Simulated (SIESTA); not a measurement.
Runs of SIESTA 5.4.2 on CuO (Tenorite). The structure is monoclinic, space group C2/c (No. 15). Conventional cell: a = 4.684 Å, b = 3.423 Å, c = 5.129 Å, α = 90.00°, β = 99.54°, γ = 90.00°. Around Cu (site symmetry -1) lie 4 O at 1.95 to 1.96 Å. Around O (site symmetry 2) lie 4 Cu at 1.95 to 1.96 Å. 

```csv
task,level,potentials or basis,energy shift,gap on the mesh (eV),pressure (GPa),largest force (eV/Å)
single point,PBE,"PseudoDojo 0.4 standard (PBE files), DZDP (energy shift 0.003 Ry; two zetas on semicore shells)",0.003 Ry,none,7.0,(b)
single point,PBE,"PseudoDojo 0.4 standard (PBE files), TZP (energy shift 0.003 Ry; two zetas on semicore shells)",0.003 Ry,none,6.1,(c)
single point,PBE,"PseudoDojo 0.4 standard (PBE files), SZP (energy shift 0.003 Ry)",0.003 Ry,none,(d),0.04
band structure,PBE,"PseudoDojo 0.4 standard (PBE files), TZP (energy shift 0.01 Ry)",0.01 Ry,none,3.7,(a)
single point,PBE,"PseudoDojo 0.4 standard (PBE files), DZP (energy shift 0.003 Ry; two zetas on semicore shells)",0.003 Ry,none,7.0,0.10
single point,PBE,"PseudoDojo 0.4 standard (PBE files), DZ (energy shift 0.003 Ry; two zetas on semicore shells)",0.003 Ry,none,5.4,0.01
band structure,AM05,"PseudoDojo 0.4 standard (PBEsol files), DZP (energy shift 0.003 Ry; two zetas on semicore shells)",0.003 Ry,none,-1.3,0.22
```

Alike in all rows: no spin polarisation; cell as given; k mesh 10 × 10 × 5; smearing fermi-dirac 0.05 eV; grid cutoff 800 Ry.

Question: Fill in the values left out.

Answer: (a) 0.12; (b) 0.09; (c) 0.15; (d) 9.3.

Caveats: the basis of atomic orbitals isn't converged, which shifts pressures, moduli and gaps; the run has no spin polarisation; semilocal functionals often make such compounds metallic where correlation or magnetic order opens a gap, which also shifts bond lengths; short orbitals over semicore shells can move pressures by several GPa (some runs); semicore shells carry a single zeta, which can move pressures by several GPa and volumes by a few percent (some runs); the basis has no polarisation orbitals (some runs); the potentials were made for another functional, which shifts forces and pressure (some runs).

A gap of «none» marks a metal or a gap under the smearing width.

Wall-clock times with 4 atoms in the input: PBE band structure, 39 s; AM05 band structure, 51 s; PBE single point (5 runs), 22 to 88 s each. They ran on one thread of Intel Xeon 6975P-C (Granite Rapids) or Intel Xeon Platinum 8259CL (Skylake/Cascade Lake). This isn't a like-for-like benchmark. The hosts were shared with other jobs, which can slow a run.
